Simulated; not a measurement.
The system is PtS.

```
CELL_PARAMETERS angstrom
3.49446 0.00000 0.00000
0.00000 3.49446 0.00000
0.00000 0.00000 6.11629
ATOMIC_POSITIONS crystal
Pt 0.00000 0.50000 0.00000
Pt 0.50000 0.00000 0.50000
S 0.00000 0.00000 0.25000
S 0.00000 0.00000 0.75000
```

The cell comes from a database or a generator and needn't be the stable form of this composition.

```yaml
Program: an electronic-structure code
Task: relaxation of cell and atoms
Functional: PBE
Potentials_or_basis: built-in PAW
Cutoff: "420 eV (not typed: the program's choice for these potentials)"
k_mesh: 8 × 8 × 5
Occupations: fermi-dirac, width 0.05 eV
Spin: no spin polarisation
```

At the start: volume 18.67 Å³/atom.

Question: How do energy, volume and symmetry change on relaxing?

Answer: It ends after 4 steps and the volume is 19.06 Å³/atom (+2.1 %); space group P4_2/mmc (No. 131, to 0.05 Å).

Step by step:
```tsv
step	energy change (eV)	largest force (eV/Å)	volume (Å³)
1	0.0000	0.0000	74.69
2	-0.0117	0.0000	76.41
3	-0.0122	0.0000	76.24
4	-0.0126	0.0000	76.24
```

Final structure:
```
Pt S
1.0
     3.53175    0.00000    0.00000
     0.00000    3.53175    0.00000
     0.00000    0.00000    6.11213
Pt S
2 2
Direct
  0.00000 0.50000 0.00000
  0.50000 0.00000 0.50000
  0.00000 0.00000 0.25000
  0.00000 0.00000 0.75000
```

Caveat: the plane-wave basis is chosen anew once the cell has moved, so the energies of steps on either side of that aren't comparable.

The PBE cell relaxation behind this (4 atoms in its input) took 9.5 s on 2 threads of Intel Xeon Platinum 8259CL (Skylake/Cascade Lake), with a peak memory of 0.46 GiB. Launch command: `dft run input.yaml --threads 2 --pin off --max-ram 5632MiB --backend cpu --events-out ev --progress --plain --runs-dir out`. The host was shared, so the time is rough. The program was a development build.
